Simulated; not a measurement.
NaInSe2 (started from an entry of an open crystallographic database), relaxed with r2SCAN. Space group R-3m (No. 166), trigonal; conventional cell a = 3.998 Å, c = 20.875 Å, 24.08 Å³ an atom. Na has 6 Se at 3.01 Å; In has 6 Se at 2.78 Å; Se has 3 In at 2.78 Å and 3 Na at 3.01 Å.

```yaml
crystal:
  lattice:
    - [1.99893, 1.15408, 6.95818]
    - [-1.99893, 1.15408, 6.95818]
    - [0.00000, -2.30816, 6.95818]
  atoms:
    - { symbol: Na, position: [0.50000, 0.50000, 0.50000] }
    - { symbol: In, position: [0.00000, 0.00000, 0.00000] }
    - { symbol: Se, position: [0.25944, 0.25944, 0.25944] }
    - { symbol: Se, position: [0.74056, 0.74056, 0.74056] }
```

3 runs of a plane-wave code on this cell differ in the functional (and in the settings that go with it). Levels are in eV from each run's valence top; v1 is the last filled band, c1 the first empty one.

Run A, mean stress +1.7 GPa (compression positive):

| point | v4 | v3 | v2 | v1 | c1 | c2 |
| --- | --- | --- | --- | --- | --- | --- |
| Γ | -0.33 | -0.33 | -0.16 | -0.16 | 1.12 | 3.39 |
| T | -0.41 | -0.41 | -0.07 | -0.07 | 2.49 | 3.42 |
| H₂ | -3.01 | -2.51 | -0.89 | -0.82 | 2.36 | 4.65 |
| L | -2.11 | -1.76 | -1.15 | -0.39 | 1.75 | 4.25 |

Run B, mean stress 0.0 GPa (compression positive):

| point | v4 | v3 | v2 | v1 | c1 | c2 |
| --- | --- | --- | --- | --- | --- | --- |
| Γ | -0.33 | -0.33 | -0.16 | -0.16 | 1.69 | 3.97 |
| T | -0.42 | -0.42 | -0.07 | -0.07 | 2.97 | 4.04 |
| H₂ | -3.04 | -2.54 | -0.89 | -0.83 | 2.74 | 5.27 |
| L | -2.11 | -1.79 | -1.15 | -0.39 | 2.13 | 4.85 |

Run C, mean stress -2.6 GPa (compression positive):

| point | v4 | v3 | v2 | v1 | c1 | c2 |
| --- | --- | --- | --- | --- | --- | --- |
| Γ | -0.34 | -0.34 | -0.16 | -0.16 | 0.87 | 3.22 |
| T | -0.43 | -0.43 | -0.07 | -0.07 | 2.31 | 3.23 |
| H₂ | -3.05 | -2.55 | -0.91 | -0.83 | 2.21 | 4.46 |
| L | -2.14 | -1.79 | -1.18 | -0.39 | 1.60 | 4.07 |

Task: Match the runs to LDA, PBE, r2SCAN.

Result: A is PBE, B is r2SCAN, C is LDA. In order of the gap: LDA 0.87, PBE 1.08, r2SCAN 1.49 eV. The stress vanishes for r2SCAN, which relaxed the cell.

Calculated for a static, non-magnetic cell.

Spin-orbit coupling is left out, which matters wherever the heavy atoms make up the band edges.

Wall-clock times with 4 atoms in the input: PBE band structure, 5.7 s; LDA single point, 6.7 s; r2SCAN single point, 10 s; PBE relaxation, 22 s; r2SCAN relaxation, 27 s. They ran on 2 threads (processor not recorded). Launch command: `dft run input.yaml --threads 2 --pin off --max-ram 2211MiB --backend cpu --events-out ev --progress --plain --runs-dir out`. Each time covers all that its run computed. The program was a development build.
